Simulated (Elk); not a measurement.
**GaSb under changes of volume**

One of the cells (29.197 Å³/atom); the others are scaled copies at fixed shape and fractional positions:

```
Sb Ga
1.0
     0.00000    3.07926    3.07926
     3.07926    0.00000    3.07926
     3.07926    3.07926    0.00000
Sb Ga
1 1
Cartesian
  4.6189 4.6189 4.6189
  0.0000 0.0000 0.0000
```

- Program: Elk 11.2.3 (patched build)
- Functional: PBE
- Potentials or basis: APW+lo converged
- rgkmax: 10
- k mesh: 8 × 8 × 8
- Occupations: fermi-dirac, width 0.05 eV
- Spin: no spin polarisation

| volume (Å³/atom) | energy over the lowest point (meV/atom) | gap on the mesh (eV) |
| --- | --- | --- |
| 26.907 | 54.29 | 0.49 |
| 27.480 | 34.61 | 0.33 |
| 28.052 | ? | ? |
| 29.197 | 2.99 | none |
| 29.770 | 0.00 | none |
| 30.342 | 0.26 | none |

Problem. What does the run at 28.052 Å³/atom give?

Solution. Energy over the lowest point 19.86 meV/atom; gap on the mesh 0.18 eV.

Worked out: A Birch-Murnaghan fit of order 3 (a polynomial in V^(-2/3)) to the other rows has its minimum at 30.01 Å³/atom with B0 = V·E''(V) = 44 GPa and B' = 4.6. It gives 19.85 meV/atom at 28.052 Å³/atom, against the run's 19.86.

Energies are extrapolated to zero smearing.

Caveats: some core charge leaks from the spheres; spin-orbit coupling is left out, which moves the levels of the heavy elements (some runs).

A mesh can miss the band edges.

A gap of «none» marks a metal or a gap under the smearing width.

Timing: 6 timed runs behind this (PBE equation of state; inputs of 2 atoms) took 86 s to 1.7 min of wall time each (median 94 s), on 4 threads of Intel Xeon Platinum 8175M (Skylake/Cascade Lake). Launch command: `OMP_NUM_THREADS=4 elk`. The hosts were shared with other jobs, which can slow a run.
